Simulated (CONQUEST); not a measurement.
MnRh:

```xyz
2
Lattice="3.0440 0.0000 0.0000 0.0000 3.0440 0.0000 0.0000 0.0000 3.0440" Properties=species:S:1:pos:R:3 pbc="T T T"
Rh    1.5220    1.5220    1.5220
Mn    0.0000    0.0000    0.0000
```

| Item | Value |
| --- | --- |
| Program | CONQUEST 1.3 |
| Task | single point |
| Functional | PBEsol |
| Potentials or basis | PseudoDojo NC PBEsol, DZP, grid cutoff 150 Ha |
| k mesh | 9 × 9 × 9 |
| Occupations | fermi-dirac, width 0.05 eV |
| Spin | collinear spin, ferromagnetic start |
| Starting moments | [0.6, 4.0] μB |

On this cell: pressure -7.7 GPa; largest force zero by symmetry; net moment 4.09 μB per cell; site moments Rh +0.29; Mn +3.80 μB; band gap on the k mesh none (metal or under the smearing width).

The same run follows on a disturbed copy (atoms moved at random, drawn with an rms of 0.05 Å):

```xyz
2
Lattice="3.0440 0.0000 0.0000 0.0000 3.0440 0.0000 0.0000 0.0000 3.0440" Properties=species:S:1:pos:R:3 pbc="T T T"
Rh    1.5561    1.4887    1.4695
Mn    0.0317    2.9965    0.0133
```

Problem. What does the disturbed cell give?

Solution. The energy (extrapolated to zero smearing) moves by +7.2 meV/atom; pressure -7.5 GPa; largest force 0.443 eV/Å; net moment 4.09 μB per cell; site moments Rh +0.29; Mn +3.80 μB; band gap on the k mesh none (metal or under the smearing width).

Forces in eV/Å, atoms in the order of the input:
```
Rh  -0.013 -0.097  0.431
Mn   0.016  0.094 -0.433
```

Stress tensor (GPa, compression positive):
```
-7.42  0.13 -0.02
 0.13 -7.43 -0.04
-0.02 -0.04 -7.64
```

Caveats: moments can come out somewhat high in this basis; the basis of atomic orbitals isn't converged, which shifts pressures, moduli and gaps.

Timing: of two timed runs behind this (PBEsol single point), the shorter took 3.3 min of wall time and the longer 5.5 min, on one thread of Intel Xeon 6975P-C (Granite Rapids). Launch command: `OMP_NUM_THREADS=1 Conquest`. The hosts were shared with other jobs, which can slow a run.
